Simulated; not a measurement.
Input and command of a calculation (plane waves; scalar-relativistic PAW potentials unless the input names others):

```yaml
crystal:
  lattice:
    - [2.7619235969, 0.0, 0.0]
    - [0.0, 2.7619235969, 0.0]
    - [0.0, 0.0, 11.8873919614]
  atoms:
    - { symbol: Pt, position: [0.0, 0.0, -0.0088625202] }
    - { symbol: Pt, position: [0.5, 0.5, 0.1638444374] }
    - { symbol: Pt, position: [0.0, 0.0, 0.3361555626] }
    - { symbol: Pt, position: [0.5, 0.5, 0.5088625202] }
    - { symbol: Rh, position: [0.0, 0.0, 0.6732828511] }
    - { symbol: Rh, position: [0.5, 0.5, 0.8267171489] }
basis:
  ecutwfc: "200 eV"
kpoints:
  mp_grid: { grid: [12, 12, 4] }
hamiltonian:
  xc: pbe
scf:
  occupations: { method: gaussian, width: 0.1 }
output:
  forces: true
  eigenvalues: true
  stress: true
```

```bash
dft run input.yaml --threads 2 --pin off --max-ram 5120MiB --backend cpu --events-out ev --progress --plain --runs-dir out
```

Abridged log:
```
Warning: basis.ecutwfc = 200 eV is below the records' recommended 420 eV, and the density's cutoff is lower with it unless basis.ecutrho_ratio is high enough to keep the records' density cutoff: compare with a run at a higher cutoff
Pseudopotentials: kind: paw
Pseudopotential: Pt, paw, valence charge 18, recommended cutoff 420 eV (normal)
Pseudopotential: Rh, paw, valence charge 17, recommended cutoff 420 eV (normal)
Functional definition: PBE
Crystal: 6 atoms, lattice volume = 90.680 Å³
Basis set: ecut = 200 eV, 583 PW (Γ), exchange–correlation on 30×30×120 points (8 copies of the dense FFT grid, shifted against one another)
Bands: 64, of which v1, the nominal top of the filled ones, is band 53 counted from 1 (52 counted from 0)
Symmetry: 16 space group operations
Space group: P4/nmm (ITA 129), of the structure as read, at distance tolerance 4.5e-5 Å
k-points: 84 of 576
Initial density: superposition of atomic densities (neutral atoms: chi_scale 0, normalization atom), corrected by the library's trained network
Initial wavefunctions: pseudopotential atomic-orbital guess
Functional: x = pbe(κ = 0.804, μ = 0.21951497), c = pbe(β = 0.06672455)
SCF iter   1: F=—  HF=-62838.186108 eV  |F-HF|=—  |Δ(HF+E_count)|=         —  Δρ=1.70e-1  dr2=1.73e1  ethr=1.77e-3  ⟨swp⟩=5.4  Hψ=15582  notcnv=0  defer=21
SCF iter   2: F=—  HF=-62834.017137 eV  |F-HF|=—  |Δ(HF+E_count)|=    4.17e0  Δρ=8.69e-2  dr2=4.80e0  ethr=1.77e-3  ⟨swp⟩=2.0  Hψ=10741  notcnv=0  defer=286
SCF iter   3: F=—  HF=-62832.802920 eV  |F-HF|=—  |Δ(HF+E_count)|=    1.21e0  Δρ=1.06e-2  dr2=1.60e-1  ethr=1.77e-3  ⟨swp⟩=2.0  Hψ=10180  notcnv=0  defer=286
SCF iter   4: F=—  HF=-62832.796363 eV  |F-HF|=—  |Δ(HF+E_count)|=   6.56e-3  Δρ=2.06e-3  dr2=3.00e-2  ethr=1.51e-4  ⟨swp⟩=1.1  Hψ=6234  notcnv=0  defer=269
SCF iter   5: F=—  HF=-62832.796021 eV  |F-HF|=—  |Δ(HF+E_count)|=   3.42e-4  Δρ=1.01e-3  dr2=7.99e-3  ethr=2.83e-5  ⟨swp⟩=1.0  Hψ=5100  notcnv=0  defer=269
SCF iter   6: F=—  HF=-62832.796005 eV  |F-HF|=—  |Δ(HF+E_count)|=   1.52e-5  Δρ=1.46e-4  dr2=1.44e-4  ethr=7.54e-6  ⟨swp⟩=1.0  Hψ=5100  notcnv=0  defer=269
SCF iter   7: F=—  HF=-62832.796000 eV  |F-HF|=—  |Δ(HF+E_count)|=   5.74e-6  Δρ=3.69e-5  dr2=1.39e-5  ethr=1.36e-7  ⟨swp⟩=1.0  Hψ=5100  notcnv=0  defer=269
SCF iter   8: F=—  HF=-62832.795938 eV  |F-HF|=—  |Δ(HF+E_count)|=   6.21e-5  Δρ=1.38e-5  dr2=3.13e-7  ethr=1.31e-8  ⟨swp⟩=1.1  Hψ=5109  notcnv=0  defer=269
SCF iter   9: F=-62832.795938 eV  HF=-62832.795938 eV  |F-HF|=1.43e-8  |Δ(HF+E_count)|=   1.24e-8  Δρ=5.93e-6  dr2=2.26e-8  ethr=9.43e-11  ⟨swp⟩=7.8  Hψ=16253  notcnv=0
SCF 1 converged in 9 iterations: F = -62832.795938 eV  dr2 = 2.26e-8
SCF converged after 9 iterations
Free energy (F): -62832.795938 eV
Harris-Foulkes:  -62832.795938 eV  (|F-HF|=1.43e-8)
Internal energy: -62832.739455 eV  (E = F + TS)
E sigma→0 (E₀):  -62832.767696 eV
Entropy (-TS):   -0.056483 eV (-9.414 meV/atom)
Fermi energy:    22.104083 eV
--- Forces (eV/Å), atoms counted from 1 ---
  atom   1  Pt     0.00000000     0.00000000    -0.51172128
  atom   2  Pt     0.00000000     0.00000000    -0.02664965
  atom   3  Pt     0.00000000     0.00000000     0.02664965
  atom   4  Pt     0.00000000     0.00000000     0.51172128
  atom   5  Rh     0.00000000     0.00000000     0.91780407
  atom   6  Rh     0.00000000     0.00000000    -0.91780407
--- Stress (GPa, compression-positive) ---
       -0.220629       0.000000       0.000000
        0.000000      -0.220629       0.000000
        0.000000       0.000000      -0.593164
  P = ⅓ Tr σ = -0.3448 GPa (-3.448 kbar)
```

Apart from outputs, empty bands and the relaxation, which only the reference makes, the input differs from a reference run on usual settings in basis.ecutwfc: 420 → "200 eV". The reference, at the same geometry, ended its own course with pressure 0.00 GPa, largest force 0.005 eV/Å, no gap on the mesh. This run converged in 9 SCF iterations with an energy at zero smearing 10.9 eV/atom above the reference's, pressure -0.34 GPa, largest force 0.918 eV/Å, no gap on the mesh. Its cutoff is looser than usual, and the result moved.

Time: 5.4 s on 2 threads of Arm Neoverse V1, with other jobs on the host, peak memory 0.41 GiB.